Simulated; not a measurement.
WSeS, a slab with vacuum:

```xyz
6
Lattice="3.2478 0.0000 0.0000 -1.6239 2.8127 0.0000 0.0000 0.0000 22.7734" Properties=species:S:1:pos:R:3 pbc="T T T"
W     0.0000    1.8751   10.2781
W     0.0000    0.0000    3.4285
Se    0.0000    0.0000    8.5902
Se    0.0000    0.0000   11.9647
S     0.0000    1.8751    4.9669
S     0.0000    1.8751    1.8912
```

Base run:

```yaml
Program: an electronic-structure code
Functional: PBEsol
Potentials_or_basis: built-in PAW
Cutoff: "420 eV (not typed: the program's choice for these potentials)"
k_mesh: 9 × 9 × 2
Occupations: fermi-dirac, width 0.05 eV
Spin: no spin polarisation
Hubbard_terms: W d U = 5 eV
```

Its results: band gap on the k mesh 0.42 eV, direct; largest force 0.106 eV/Å.

Problem. The run is repeated on the same cell with these changes: hubbard terms from W d U = 5 eV to W d U = 2 eV. What comes out?

Solution. Band gap on the k mesh 0.69 eV, direct; largest force 0.110 eV/Å.

Caveats: spin-orbit coupling is left out, which moves the levels of the heavy elements; the PAW data sets come from PBE, with cores solved anew for the run's functional, which leaves a small shift of forces and pressure.

Cost: of two timed runs behind this (PBEsol+U band structure; inputs of 6 atoms), the shorter needed 22 s of wall time and the longer 24 s, on 2 threads of Intel Xeon 6975P-C (Granite Rapids). The hosts were shared, and the program was a development build.
